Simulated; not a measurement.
# From the elastic tensor of AlAs at 3 GPa (stress–strain coefficients) to moduli and sound speeds

Level of theory: DFT LDA, scalar-relativistic, plane waves, PAW. Cutoff 420 eV, 8×8×8 k-points (Γ-centred), fixed occupations. No spin polarisation.

Symmetry: F-43m, No. 216, cubic system. The conventional cell has a = 5.561 Å, b = 5.561 Å, c = 5.561 Å, α = 90.00°, β = 90.00°, γ = 90.00°. Al (site symmetry -43m) has 4 As at 2.41 Å as nearest neighbours. As (site symmetry -43m) is surrounded by 4 Al at 2.41 Å.

Relaxed-ion constants (GPa, on the Cartesian axes of the calculation):
C11 = 124.1, C12 = 70.0, C13 = 70.0, C22 = 124.1, C23 = 70.0, C33 = 124.1, C44 = 55.0, C55 = 55.0, C66 = 55.0 GPa; the others vanish.

Density 3.937 g/cm³; 2 atoms in 42.98 Å³.

The values that follow are for a polycrystal of randomly turned grains, by Hill's mean where one number stands.

With S = C⁻¹: B_V = (C11+C22+C33+2(C12+C13+C23))/9, G_V = (C11+C22+C33−C12−C13−C23+3(C44+C55+C66))/15, 1/B_R = S11+S22+S33+2(S12+S13+S23), 15/G_R = 4(S11+S22+S33−S12−S13−S23)+3(S44+S55+S66); Hill is their mean. Then v_l = √((B+4G/3)/ρ), v_t = √(G/ρ), v_m = [(2/v_t³+1/v_l³)/3]^(−1/3) and Θ = (ħ/k_B)·v_m·(6π²n/V)^(1/3) for n atoms in the volume V; E = 9BG/(3B+G), ν = (3B−2G)/(2(3B+G)) and A^U = 5G_V/G_R + B_V/B_R − 6.

| Property | Result |
| --- | --- |
| Bulk modulus, Voigt / Reuss / Hill | 88.0 / 88.0 / 88.0 GPa |
| Shear modulus, Voigt / Reuss / Hill | 43.8 / 38.9 / 41.4 GPa |
| Young's modulus | 107 GPa |
| Poisson ratio | 0.297 |
| Pugh ratio B/G | 2.13 |
| Universal anisotropy index | 0.63 |
| Longitudinal and transverse sound speeds | 6032 and 3243 m/s |
| Debye temperature from the mean sound speed | 388 K |

Cost: 1 run of about 0.86 core-minutes, on Intel Xeon Platinum 8488C (Sapphire Rapids) (shared hosts).

The cubic crystal resists compression much better than shear, and its shear response is distinctly anisotropic: C44 is 55.0 GPa, about twice the tetragonal shear modulus (C11 − C12)/2. This follows from the open tetrahedral network. Tetragonal shear is accommodated mainly by bending the directional sp³ bonds, whereas the C44 strain also stretches them, even after the sublattices have relaxed against each other. Young's modulus is therefore largest along the ⟨111⟩ bond directions and smallest along ⟨100⟩.

C12 exceeds C44 by more than the applied pressure alone would produce in a crystal with purely central forces, so non-central forces and internal relaxation probably contribute. The Pugh ratio of 2.13 would conventionally suggest ductility, yet AlAs is brittle at ordinary temperatures. That criterion was drawn from metals and does not capture the high resistance to dislocation glide in a covalent lattice. The constants satisfy the cubic conditions for stability against small homogeneous strains, but this does not exclude a denser phase of lower enthalpy or a phonon instability at finite wavevector.
